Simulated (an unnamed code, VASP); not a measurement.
TiH: VASP beside the unnamed code

File INCAR:

```
PREC = Accurate ; ENCUT = 520
EDIFF = 1E-6 ; ISMEAR = 0
SIGMA = 0.02 ; LREAL = False
LASPH = True ; NELM = 60
ALGO = Fast ; ISIF = 2
LWAVE = False ; LCHARG = False
GGA = CA
```

KPOINTS

```
Automatic mesh
0
Gamma
  11 11 5
```

Contents of POSCAR:

```
TiH
2.8776
    0.999993577252      0.000000000000      0.000000000000
   -0.499996788609      0.866019841500      0.000000000000
    0.000000000000      0.000000000000      1.829056852933
Ti H
2 2
Direct
    0.0000000000      0.0000000000      0.5000000000
    0.0000000000      0.0000000000      0.0000000000
    0.3333333333      0.6666666667      0.2500000000
    0.6666666667      0.3333333333      0.7500000000
```

File input.yaml:

```yaml
crystal:
  lattice:
    - [2.8775815179, 0.0, 0.0]
    - [-1.4387907589, 2.4920586959, 0.0]
    - [0.0, 0.0, 5.263294]
  atoms:
    - { symbol: Ti, position: [0.0, 0.0, 0.5] }
    - { symbol: Ti, position: [0.0, 0.0, 0.0] }
    - { symbol: H, position: [0.3333333333, 0.6666666667, 0.25] }
    - { symbol: H, position: [0.6666666667, 0.3333333333, 0.75] }
hamiltonian:
  xc: lda
  pseudopotentials: { kind: paw }
kpoints:
  mp_grid: { grid: [11, 11, 5] }
scf:
  occupations: { method: gaussian, width: 0.02 }
output:
  forces: true
  stress: true
  eigenvalues: true
```

The cell comes from a database or a generator and needn't be the stable form of this composition.

Alike in both runs: task single point; functional LDA; k mesh 11 × 11 × 5; occupations gaussian, width 0.02 eV; no spin polarisation.

```csv
,VASP,unnamed code
version,VASP 6.6.1,unnamed code
potentials or method,"VASP PAW LDA potentials, release 64 (Ti_pv, H)",unnamed-code PAW
plane-wave cutoff (eV),520,420
valence electrons in the cell,22,26
```

|  | VASP | unnamed code | unnamed code less VASP |
| --- | --- | --- | --- |
| gap on the k mesh at the Fermi level (eV) | none | none | - |
| pressure (GPa) | -9.0 | -9.0 | -0.05 |
| largest component of the traceless stress (GPa) | 1.09 | 1.08 | -0.009 |

A gap of «none» marks a metal or a gap that the smearing closes. The two sets of potentials don't hold the same shells in valence.

Caveats: the PAW data sets come from PBE, with cores solved anew for the run's functional, which leaves a small shift of forces and pressure (unnamed code).

Cost of the runs:

- unnamed code: 1 s of wall time on 2 threads of an Arm Neoverse V2, started by `dft run input.yaml --threads 2 --pin off --max-ram 5632MiB --backend cpu --events-out ev --progress --plain --runs-dir out`.

Each run was timed once on a shared host, so it is rough. A run may also have computed things that aren't shown. The unnamed code was a development build.
